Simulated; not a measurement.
Space group P-4m2 (No. 115). a = 3.168 Å, b = 3.168 Å, c = 4.463 Å, α = 90.00°, β = 90.00°, γ = 90.00°
| atom | site | symmetry | x | y | z |
| --- | --- | --- | --- | --- | --- |
| Al | 1c | -4m2 | 0.5000 | 0.5000 | 0.5000 |
| Ga | 1a | -4m2 | 0.0000 | 0.0000 | 0.0000 |
| N | 2g | 2mm. | 0.5000 | 0.0000 | 0.7383 |

Equation of state of this AlGaN2 structure (not necessarily the ground state), with shape and atoms relaxed at each volume where symmetry leaves them free. Theory: DFT PBE, scalar-relativistic, plane waves, PAW.

Settings: cutoff 420 eV, Γ-centred mesh 8×8×6 on the computed 4-atom cell, Gaussian smearing of 0.02 eV; no spin polarisation.

```
V (Å³/atom) E − E(largest V) (meV/atom) P (GPa) gap on mesh (eV)
      9.856                        60.33    30.39              3.38
     10.192                         6.76    20.95              3.34
     10.528                       -28.48    12.86              3.10
     10.864                       -47.98     5.94              2.87
     11.200                       -54.06     0.00              2.65
     11.536                       -48.63    -5.07              2.43
     11.872                       -33.30    -9.42              2.23
     12.320                         0.00   -14.24              1.97
```

Q: Fit a third-order Birch–Murnaghan equation to E(V).

A: V0 = 11.20 Å³/atom, B0 = 182 GPa, B0' = 4.1.

Wall times with 4 atoms in the input, where recorded: PBE fixed-volume relaxation (7 runs), 8.5 to 16 s each; PBE cell relaxation, 29 s. They ran on one thread of Arm Neoverse V2. Launch command: `dft run input.yaml --threads 1 --pin off --max-ram 2560MiB --backend cpu --events-out ev --progress --plain --runs-dir out`. Each time covers all that its run computed. The hosts were shared with other jobs. The program was a development build.
